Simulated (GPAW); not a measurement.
Runs of GPAW 26.7.0 on ZnS (Wurtzite-2H). It takes space group P6_3mc (No. 186, hexagonal). Conventional cell: a = 3.811 Å, b = 3.811 Å, c = 6.234 Å, α = 90.00°, β = 90.00°, γ = 120.00°. Zn (site symmetry 3m) is surrounded by 4 S at 2.31 to 2.40 Å. Around S (site symmetry 3m) lie 4 Zn at 2.31 to 2.40 Å. 

```csv
task,level,potentials or basis,cell,k mesh,cutoff (eV),optimizer,fmax,max steps,band path,band points,grid spacing,gap on the mesh (eV),pressure (GPa),relaxed volume (Å³/atom),largest force (eV/Å)
relaxation of cell and atoms,PBE+D3(BJ),"GPAW PAW data sets (gpaw-data 1.2.1), pw",relaxed,6 × 6 × 3,600,LBFGS,0.01 eV/Å,100,-,-,-,2.23,0.0,19.45,-
band structure,PBE,"GPAW PAW data sets (gpaw-data 1.2.1), fd",as given,6 × 6 × 3,-,-,-,-,"GMKGALHA,LM,KH",60,0.16 Å,2.24,-,-,0.33
relaxation of cell and atoms,mBEEF,"GPAW PAW data sets (gpaw-data 1.2.1), pw",relaxed,6 × 6 × 3,600,BFGS,0.05 eV/Å,60,-,-,-,2.97,0.1,19.94,0.03
relaxation of cell and atoms,PBE,"GPAW PAW data sets (gpaw-data 1.2.1), pw",relaxed,6 × 6 × 3,600,BFGS,0.02 eV/Å,60,-,-,-,2.08,-0.1,20.21,0.01
single point,TB-mBJ,"GPAW PAW data sets for LDA (gpaw-data 1.2.1), pw",as given,6 × 6 × 3,600,-,-,-,-,-,-,(a),-,-,-
relaxation of cell and atoms,TASK,"GPAW PAW data sets (gpaw-data 1.2.1), pw",relaxed,6 × 6 × 3,600,LBFGS,0.02 eV/Å,40,-,-,-,3.58,0.0,21.17,0.01
band structure,mBEEF,"GPAW PAW data sets (gpaw-data 1.2.1), pw",as given,6 × 6 × 3,600,-,-,-,"GMKGALHA,LM,KH",100,-,3.08,(b),-,0.33
single point,PBEsol,"PAW data sets generated in the run's folder for this functional, pw",as given,8 × 8 × 5,600,-,-,-,-,-,-,2.10,-1.3,-,0.31
```

Alike in all rows: no spin polarisation; smearing fermi-dirac 0.05 eV.

Fill in the values left out.

(a) 3.81; (b) 1.6.

Caveats: an odd mesh through Γ misses points on the zone boundary, where band edges often lie (some runs); the real-space grid changes only in steps as the cell moves (some runs); the PAW data sets were made with another functional, which shifts forces and pressure a little (some runs); the real-space grid adds noise to forces (some runs); a model potential gives levels but no total energy (some runs).

Not every run made on this cell is shown here.

Run times: 8 timed runs behind this (inputs of 4 atoms) took 45 s to 14 min of wall time each (median 5.4 min), on one thread of various AMD EPYC, Arm Neoverse and Intel Xeon processors. Among them: PBEsol single point, 45 s; PBE cell relaxation, 95 s; PBE+D3(BJ) cell relaxation, 3.3 min; PBE band structure, 7.5 min; TASK cell relaxation, 11 min; mBEEF cell relaxation, 14 min. This isn't a like-for-like benchmark. The hosts were shared with other jobs, which can slow a run.
